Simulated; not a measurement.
**What a strained Ga2S3 layer does to its nuclei**

Cell: a COD entry, its atoms then relaxed with PBE in this cell.

```
CELL_PARAMETERS angstrom
5.55350 -3.19750 0.00000
5.55350 3.19750 0.00000
-3.63392 0.00000 6.00742
ATOMIC_POSITIONS crystal
Ga 0.63867 0.44424 0.12423
Ga 0.44424 0.63867 0.62423
Ga 0.26789 0.13225 0.11579
Ga 0.13225 0.26789 0.61579
S 0.90800 0.07650 0.98040
S 0.07650 0.90800 0.48040
S 0.43731 0.23967 0.50258
S 0.23967 0.43731 0.00258
S 0.59523 0.75881 0.00981
S 0.75881 0.59523 0.50981
```

Sites (sets of like atoms) are named by element and the number of their first atom in this list.

Computed with an electronic-structure code: DFT, PBE, plane waves and PAW, scalar-relativistic, 420 eV cutoff, Γ-centred 8×8×7 k-points, Fermi–Dirac smearing 0.02 eV.

The cell is stretched along z (the third Cartesian axis of the run's cell), x and y held, and the ions relax again each time.

4 of the 5 sets of like atoms are followed.

| strain along z (%) | Ga3: V along z (10²¹ V/m²) | S5: V along z (10²¹ V/m²) | S7: V along z (10²¹ V/m²) | S9: V along z (10²¹ V/m²) |
| --- | --- | --- | --- | --- |
| -3 | ? | ? | ? | ? |
| -2 | 1.82 | -8.45 | 2.72 | 2.87 |
| -1 | 1.87 | -8.02 | 3.12 | 3.31 |
| 0 | 2.04 | -7.87 | 3.43 | 3.62 |
| +1 | 2.28 | -7.81 | 3.70 | 3.88 |
| +2 | 2.46 | -7.73 | 4.00 | 4.22 |
| +3 | 2.67 | -7.74 | 4.28 | 4.49 |

(1) Estimate the row at -3 % from the others.

Results:

(1) Ga3: 1.63; S5: -8.71; S7: 2.39; S9: 2.53. Worked for Ga3: a straight line through the other 6 rows has a slope of 0.179 × 10²¹ V/m² per per cent of strain and gives 1.56 at -3 %, against 1.63 from the run; the rows don't lie on one smooth curve, and relaxations that stop at forces of about 0.02 eV/Å can cause such scatter. Worked for S5: a straight line through the other 6 rows has a slope of 0.127 × 10²¹ V/m² per per cent of strain and gives -8.38 at -3 %, against -8.71 from the run; the rows don't lie on one smooth curve, and relaxations that stop at forces of about 0.02 eV/Å can cause such scatter.

Run times: 7 timed runs behind this (inputs of 10 atoms) needed 91 s to 3.3 min of wall time each (median 1.7 min), on 4 threads of Intel Xeon Platinum 8488C (Sapphire Rapids). Launch command: `dft run input.yaml --threads 4 --pin off --max-ram 8192MiB --backend cpu --events-out ev --progress --plain --runs-dir out`. The hosts were shared with other jobs. The program was a development build.
